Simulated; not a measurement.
**ZnNi: enthalpy against pressure**

ZnNi, P4/mmm, a = 2.693 Å, c = 3.189 Å. The structure is a COD entry; whether it is the stable form wasn't checked. The program: r2SCAN, PAW, 500 eV, Γ-centred 16×16×14 mesh on 2 atoms, Gaussian smearing 0.10 eV; no spin polarisation. Cell and atoms are relaxed at each pressure, and no other structure is tried, so the rows at high pressure may lie past a change of phase. y is the enthalpy over the state at zero pressure; there V0 = 11.560 Å³/atom. The pressures are the targets, met within 0.04 GPa.

| P (GPa) | y (eV/atom) |
| --- | --- |
| -2.0 | -0.1452 |
| 0.0 | 0.0000 |
| 2.0 | 0.1435 |
| 5.0 | 0.3557 |
| 10.0 | 0.7023 |
| 20.0 | ? |
| 40.0 | 2.6414 |

Task: Fit y = c1 P + c2 P² + c3 P³ to the other rows, say what c1 and c2 mean, and predict the missing value.

Result: Least squares on the rows shown. y = 0.072151 P − 0.00020554 P² + 1.3159×10⁻⁶ P³. Since dH/dP = V, c1 is V0: 0.072151 eV/GPa × 160.2 = 11.559 Å³ against 11.560; c2 = −V0/(2B0) gives B0 = 176 GPa, where a Birch–Murnaghan fit to the volumes of the same runs (not shown) gives 170 GPa. At P = 20.0 the fit asked for gives 1.3713 eV/atom. The run gave 1.3726 eV/atom, so the fit is 0.0013 eV/atom too low, 0.047 % of the span of the series, against an rms of 0.00005 eV/atom on the fitted rows. With a term in P⁴ added, a fit to the same known rows predicts 1.3732 eV/atom, a smaller miss on the other side.

Run times: 7 of the runs behind this (inputs of 2 atoms) needed 69 s to 3.3 min of wall time each (median 84 s), on one thread of Arm Neoverse V1 or Arm Neoverse V2. Of these: r2SCAN cell relaxation, 3.3 min. Launch command: `dft run input.yaml --threads 1 --pin off --max-ram 2560MiB --backend cpu --events-out ev --progress --plain --runs-dir out`. The hosts were shared, and the program was a development build.
